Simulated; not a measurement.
# Notes on ZrMo$_{2}$

```
CELL_PARAMETERS angstrom
0.00000 3.80556 3.80556
3.80556 0.00000 3.80556
3.80556 3.80556 0.00000
ATOMIC_POSITIONS crystal
Zr 0.00000 0.00000 0.00000
Zr 0.25000 0.25000 0.25000
Mo 0.62500 0.62500 0.62500
Mo 0.12500 0.62500 0.62500
Mo 0.62500 0.62500 0.12500
Mo 0.62500 0.12500 0.62500
```

Method: r2SCAN, no spin polarisation; PAW, plane waves to 500 eV, 8×8×8 Γ-centred mesh, fermi-dirac occupations (width 0.1 eV), atoms fixed.

(1) What happens at the Fermi level?

(2) What is the formation energy?

(3) Describe some of the short contacts.

(4) What does the stress say?

Origin: a database entry at a rescaled volume.

Answers

(1) It is a metal, with about 3.3 states/eV a cell as the mean within 0.25 eV of the Fermi level, mostly Mo d (56 %) and Zr d (28 %).

(2) -0.14 eV an atom against the elements' usual phases (free molecules for gases, crystals otherwise, with no correction for O₂ or N₂), so it is bound against them; other compounds may still compete. Relaxing would lower it.

(3) Mo–Mo at 2.69 Å: least valence density 0.39 e/Å³ and ELF 0.26 there. Zr–Mo at 3.16 Å: least valence density 0.20 e/Å³ and ELF 0.25 there. Zr–Zr at 3.30 Å: least valence density 0.14 e/Å³ and ELF 0.15 there. Both are smooth PAW fields, read partly inside the augmentation spheres.

(4) The pressure is -1.3 GPa (compression positive), so with the atoms held at these fractions the cell would first shrink.

The run behind this (6 atoms in its input) took 2 min (wall time) on one thread (processor not recorded). Launch command: `dft run input.yaml --threads 1 --pin off --max-ram 2560MiB --backend cpu --events-out ev --progress --plain --runs-dir out`. The program was a development build.
